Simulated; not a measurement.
# Notes on Sr₄LiB₃N₆

```xyz
14
Lattice="-3.7273 3.7273 3.7273 3.7273 -3.7273 3.7273 3.7273 3.7273 -3.7273" Properties=species:S:1:pos:R:3 pbc="T T T"
B     3.7273    0.0000    0.0000
B     0.0000    3.7273    0.0000
B     0.0000    0.0000    3.7273
N     2.3698    0.0000    0.0000
N     0.0000    2.3698    0.0000
N     5.0848    0.0000    0.0000
N     0.0000    5.0848    0.0000
N     0.0000    0.0000    2.3698
N     0.0000    0.0000    5.0848
Li    0.0000    0.0000    0.0000
Sr    1.8636    1.8636    1.8636
Sr   -1.8636    1.8636    1.8636
Sr    1.8636    1.8636   -1.8636
Sr    1.8636   -1.8636    1.8636
```

Method: PBE, no spin polarisation; PAW, plane waves to 420 eV, 5×5×5 Γ-centred mesh, fermi-dirac occupations (width 0.1 eV), atoms fixed.

Problem. What is the band gap?

Solution. The gap is 2.12 eV, indirect (the least direct gap found is 3.01 eV).

Problem. Which orbitals make up the band edges?

Solution. Within 0.7 eV of the edges, the states project mainly on N p (91 %) below the gap and on Sr s (58 %) and N s (18 %) above it.

Problem. Which atom feels the largest force, and which way?

Solution. The largest is on N7 (and as large on other atoms): 0.44 eV/Å, components (0.00, -0.44, 0.00). It makes 0° with the line to a nearest neighbour, B2 at 1.36 Å, pointing towards it.

Problem. What does the stress say?

Solution. The pressure is 0.1 GPa (compression positive), so with the atoms held at these fractions the cell is close to zero pressure.

Origin: a database entry at a rescaled volume.

Cost: the run behind this (14 atoms in its input) took 3.4 min of wall time on one thread (processor not recorded). The program was a development build.
